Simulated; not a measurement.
I need a single point from a YAML input of LiTaF6, space group R-3. Use the program, Python API. Settings: LDA, PAW, cutoff 435 eV, 4×4×4 k-points, fixed occupations.

Contents of `scf.yaml`:
```yaml
crystal:
  lattice:
    - [2.584668, 1.492259, 4.526001]
    - [-2.584668, 1.492259, 4.526001]
    - [0.0, -2.984518, 4.526001]
  atoms:
    - { symbol: Li, position: [0.5, 0.5, 0.5] }
    - { symbol: Ta, position: [0.0, 0.0, 0.0] }
    - { symbol: F, position: [0.649671, 0.245391, 0.860974] }
    - { symbol: F, position: [0.245391, 0.860974, 0.649671] }
    - { symbol: F, position: [0.860974, 0.649671, 0.245391] }
    - { symbol: F, position: [0.350329, 0.754609, 0.139026] }
    - { symbol: F, position: [0.754609, 0.139026, 0.350329] }
    - { symbol: F, position: [0.139026, 0.350329, 0.754609] }
kpoints:
  mp_grid: { grid: [4, 4, 4] }
hamiltonian:
  xc: lda
scf:
  occupations: { method: fixed }
basis:
  ecutwfc: "16 Ha"
output:
  forces: true
  stress: true
accuracy: high
```

`yaml_run.py`:
```python
"""Run a YAML input for LiTaF6 from Python."""

import warnings

import dft as az
import yaml


def main() -> None:
    warnings.simplefilter("ignore", az.DeckWarning)

    with open("scf.yaml") as handle:
        tree = yaml.safe_load(handle)
    print("sections:", list(tree))
    done = az.Session.from_dict(tree).plan().execute()
    rep = done.report

    print("%-22s %14.5f eV" % ("F = E - TS", rep["free_energy_ev"]))
    print("%-22s %14.5f eV" % ("E", rep["internal_energy_ev"]))
    print("%-22s %14.5f eV" % ("Harris-Foulkes", rep["harris_foulkes_ev"]))
    print("%-22s %14.5f eV" % ("Fermi level", rep["fermi_energy_ev"]))

    # forces, one row an atom
    print("forces (eV/A)")
    for site, force in zip(done.lattice.sites, rep["forces_ev_ang"]):
        print(f"  {site.symbol:2s} {force[0]:9.4f} {force[1]:9.4f} {force[2]:9.4f}")

    print("energy terms (eV)")
    for term, value in rep["components"].items():
        if abs(value) > 1e-9:
            print(f"  {term:26s} {value:16.5f}")


if __name__ == "__main__":
    main()
```

```console
$ python yaml_run.py
sections: ['crystal', 'kpoints', 'hamiltonian', 'scf', 'basis', 'output', 'accuracy']
F = E - TS               -14655.90182 eV
E                        -14655.90182 eV
Harris-Foulkes           -14655.90182 eV
Fermi level                  -0.05195 eV
forces (eV/A)
  Li    0.0000    0.0000   -0.0000
  Ta    0.0000    0.0000    0.0000
  F     0.3671   -0.0031    0.2409
  F    -0.1863   -0.3164    0.2409
  F    -0.1809    0.3195    0.2409
  F    -0.3671    0.0031   -0.2409
  F     0.1863    0.3164   -0.2409
  F     0.1809   -0.3195   -0.2409
energy terms (eV)
  e_band                           -693.49278
  e_kinetic                        1608.36576
  e_local                         -5239.19438
  e_nonlocal                        441.48861
  e_hartree                        1922.22547
  e_xc                             -690.51818
  e_vxc                            -817.29337
  e_paw                           -9292.29871
  e_vpaw                           -531.32257
  e_augmentation_tail                 0.01218
  e_ewald                         -3406.92101
  e_core_change                       0.93841
```

What to keep in mind:
- These settings explore the input space; cutoff and mesh may be short of convergence.
- Spin is left out of this run.
- The energy terms are those on the plane-wave grid, with the one-centre PAW part apart; e_band, e_vxc and e_vpaw aren't summands of the total.
- The zero of the levels is a convention of the potentials, so an absolute Fermi energy is no work function.
- The structure comes from a database of computed cells and needn't be a stable or known phase.
- Gaps and levels are Kohn-Sham values on a finite set of k-points, without spin-orbit coupling.
- Hardware and time: 3.3 s on 1 thread of Arm Neoverse V2, on a shared host, peak memory 0.42 GiB.

(Lines on the test bed's own set-up are left out of the output.)
